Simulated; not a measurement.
**La₂SeO₂: reading a single point**

```yaml
crystal:
  lattice:
    - [2.06361, 3.57427, 0.00000]
    - [-2.06361, 3.57427, 0.00000]
    - [0.00000, 0.00000, 7.22415]
  atoms:
    - { symbol: La, position: [0.33330, 0.33340, 0.29000] }
    - { symbol: La, position: [0.66670, 0.66660, 0.71000] }
    - { symbol: O, position: [0.33330, 0.33340, 0.62000] }
    - { symbol: O, position: [0.66670, 0.66660, 0.38000] }
    - { symbol: Se, position: [0.00000, 0.00000, 0.00000] }
```

Method: PBE, no spin polarisation; PAW, plane waves to 420 eV, 7×7×4 Γ-centred mesh, gaussian occupations (width 0.0742 eV), atoms fixed.

- Charges: Bader charges in e: La +1.96, Se -1.26, O -1.33. In the mean La gives up most and O takes most.
- Contacts: La–O at 2.38 Å: least valence density 0.45 e/Å³ and ELF 0.22 there. Se–La at 3.17 Å: least valence density 0.18 e/Å³ and ELF 0.20 there. Se–O at 3.63 Å: least valence density 0.07 e/Å³ and ELF 0.07 there, a closed-shell (ionic or weak) contact. These are pseudo-fields; inside the PAW spheres they differ from the all-electron ones.
- Band edges: Within 0.7 eV of the edges, the states project mainly on Se p (74 %) below the gap and on La d (46 %) and La f (40 %) above it.
- Electronic structure: The gap is 2.38 eV, indirect (the least direct gap found is 2.48 eV). A semilocal functional usually gives too small a gap.
- Forces: The largest is on O3 (and as large on other atoms): 0.16 eV/Å, components (0.00, 0.00, 0.16). It makes 180° with the line to a nearest neighbour, La1 at 2.38 Å, pointing away from it.

Origin: a database entry at a rescaled volume. Caveats: f levels without a U or exact exchange are poorly placed.

Time and hardware: the run behind this (5 atoms in its input) needed 35 s of wall time on one thread (processor not recorded). The program was a development build.
